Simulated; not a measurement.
Ba4Ta2O9: Coordination and Ba-135 quadrupole coupling

Cell: a structure deposited in the COD, its atoms then relaxed with PBE in this cell.

```
CELL_PARAMETERS angstrom
6.18852 0.00000 0.00000
-3.09426 5.35942 0.00000
0.00000 0.00000 16.12770
ATOMIC_POSITIONS crystal
Ba 0.00000 0.00000 0.25000
Ba 0.00000 0.00000 0.75000
Ba 0.33333 0.66667 0.13107
Ba 0.66667 0.33333 0.63107
Ba 0.66667 0.33333 0.86893
Ba 0.33333 0.66667 0.36893
Ba 0.00000 0.00000 0.00000
Ba 0.00000 0.00000 0.50000
Ta 0.33333 0.66667 0.84266
Ta 0.66667 0.33333 0.34266
Ta 0.66667 0.33333 0.15734
Ta 0.33333 0.66667 0.65734
O 0.58562 0.04965 0.25000
O 0.53597 0.58562 0.75000
O 0.95035 0.53597 0.25000
O 0.41438 0.95035 0.75000
O 0.46403 0.41438 0.25000
O 0.04965 0.46403 0.75000
O 0.73894 0.63827 0.10482
O 0.10067 0.73894 0.60482
O 0.36173 0.10067 0.10482
O 0.26106 0.36173 0.60482
O 0.89933 0.26106 0.10482
O 0.63827 0.89933 0.60482
O 0.26106 0.36173 0.89518
O 0.89933 0.26106 0.39518
O 0.63827 0.89933 0.89518
O 0.73894 0.63827 0.39518
O 0.10067 0.73894 0.89518
O 0.36173 0.10067 0.39518
```

Atom numbers follow the list; atoms alike are taken as one site, whose name carries the number of the first.

The numbers come from a DFT calculation (PBE, plane waves and PAW, scalar-relativistic, 420 eV cutoff, Γ-centred 4×4×2 k-points, Fermi–Dirac smearing 0.02 eV).

Q(Ba-135) = 153.0 mb.

Problem. Order the Ba environments from the weakest to the strongest quadrupole coupling.
A. Ba7: 6 O at 2.62 Å
B. Ba3: 6 O at 2.64–2.83 Å
C. Ba1: 12 O at 2.73–3.48 Å

Solution. C (28.9 MHz, η = 0.00), A (42.7 MHz, η = 0.00), B (58.3 MHz, η = 0.00).

An axis of threefold or higher order runs through Ba1, Ba7 and Ba3, so V_zz lies along it and η is zero. Like point charges on the first shell alone (each adding as 1/d³) would give the same order, so the shape of the shell goes a long way to explain it.

Without spin–orbit coupling (the program notes it for Ba) the gradients can shift by some per cent, and by up to a factor of two, as the program warns.

The run behind this (30 atoms in its input) took 4.7 min of wall time on one thread of Intel Xeon Platinum 8259CL (Skylake/Cascade Lake). Launch command: `dft run input.yaml --threads 1 --pin off --max-ram 3072MiB --backend cpu --events-out ev --progress --plain --runs-dir out`. The host was shared, so the time is rough. The program was a development build.
